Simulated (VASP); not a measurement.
Input of a VASP 6.6.1 run:

File INCAR:

```
SYSTEM = SiC
PREC = Accurate
ENCUT = 600
EDIFF = 1E-6
ISMEAR = -1
SIGMA = 0.05
LREAL = .False.
LASPH = .True.
NELM = 100
ALGO = Fast
ISIF = 3
LWAVE = .False.
LCHARG = .False.
GGA = PE
IBRION = 2
NSW = 60
EDIFFG = -0.005
PSTRESS = 50
```

Contents of KPOINTS:

```
Automatic mesh
0
Gamma
  10 10 10
  0 0 0
```

The input POSCAR:

```
SiC
1.0
    0.0000000000      2.1790000000      2.1790000000
    2.1790000000      0.0000000000      2.1790000000
    2.1790000000      2.1790000000      0.0000000000
Si C
1 1
Direct
    0.0000000000      0.0000000000      0.0000000000
    0.7500000000      0.7500000000      0.7500000000
```

Potentials or basis: VASP PAW PBE potentials, release 64 (Si, C).

Run with:

```bash
$ cat potpaw_PBE.64/Si/POTCAR potpaw_PBE.64/C/POTCAR > POTCAR
$ mpirun -np 1 vasp_std > vasp.out
```

**Question.** Estimate the band gap on the k mesh.

**Answer.** 1.35 eV, indirect (least direct gap 4.55 eV).

**Question.** Predict the relaxed cell.

**Answer.** a = 3.073 Å, b = 3.073 Å, c = 3.073 Å, α = 60.00°, β = 60.00°, γ = 60.00°.

Final structure:
```
Si C
1.0
     0.00000    2.17283    2.17283
     2.17283    0.00000    2.17283
     2.17283    2.17283    0.00000
Si C
1 1
Direct
  0.00000 0.00000 0.00000
  0.75000 0.75000 0.75000
```

Caveat: the cell is relaxed towards a set pressure, so the enthalpy falls and the energy may rise. As with any semilocal functional, this PBE gap is likely too small.

Run time: the PBE cell relaxation behind this (2 atoms in its input) needed 20 s of wall time on one MPI rank of Intel Xeon 6975P-C (Granite Rapids). The host was shared with other jobs.
